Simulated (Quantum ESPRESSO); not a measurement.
**NaTiO2 in Quantum ESPRESSO: the effect of Hubbard term**

The system is NaTiO2.

```
CELL_PARAMETERS angstrom
1.50659 0.86983 5.39905
-1.50659 0.86983 5.39905
0.00000 -1.73966 5.39905
ATOMIC_POSITIONS crystal
Ti 0.50000 0.50000 0.50000
Na 0.00000 0.00000 0.00000
O 0.23620 0.23620 0.23620
O 0.76380 0.76380 0.76380
```

The cell comes from a database or a generator and needn't be the stable form of this composition.

Alike in all runs:

```yaml
Program: Quantum ESPRESSO 7.5
Task: projected density of states
Functional: PBEsol
Potentials_or_basis: GBRV 1.5 PBEsol
Cutoff: 612 eV
Density_cutoff: 4898 eV
k_mesh: 8 × 8 × 8
Occupations: fermi-dirac, width 0.05 eV
Spin: no spin polarisation
Hubbard_projectors: ortho-atomic
Mixing_beta: 0.3
Most_SCF_iterations: 120
SCF_threshold: 8e-10 Ry
Dos_occupations: tetrahedra_opt
```

Task: One run gave: pressure -2.7 GPa; largest force 0.02 eV/Å. Which Hubbard term did it use?
A. Ti d U = 1 eV
B. Ti d U = 3 eV
C. Ti d U = 8 eV
D. Ti d U = 5 eV
E. Ti d U = 6 eV

Result: A.

```tsv
Hubbard term	pressure (GPa)	largest force (eV/Å)
none	-3.4	0.04
Ti d U = 1 eV	-2.7	0.02
Ti d U = 2 eV	-2.0	0.01
Ti d U = 3 eV	-1.2	0.03
Ti d U = 4 eV	-0.5	0.06
Ti d U = 5 eV	0.3	0.09
Ti d U = 6 eV	1.4	0.14
Ti d U = 8 eV	4.1	0.12
```

Caveats: an odd number of electrons without spin polarisation forces a metal; a magnetic or distorted state may lie lower; U without spin polarisation on a metal has little footing (some runs); semilocal functionals often make such compounds metallic where correlation or magnetic order opens a gap, which also shifts bond lengths (some runs).

Cost: 8 timed runs behind this (inputs of 4 atoms) took 2.2 to 2.9 min of wall time each (median 2.8 min), on 2 MPI ranks of Arm Neoverse V2. The hosts were shared with other jobs, which can slow a run.
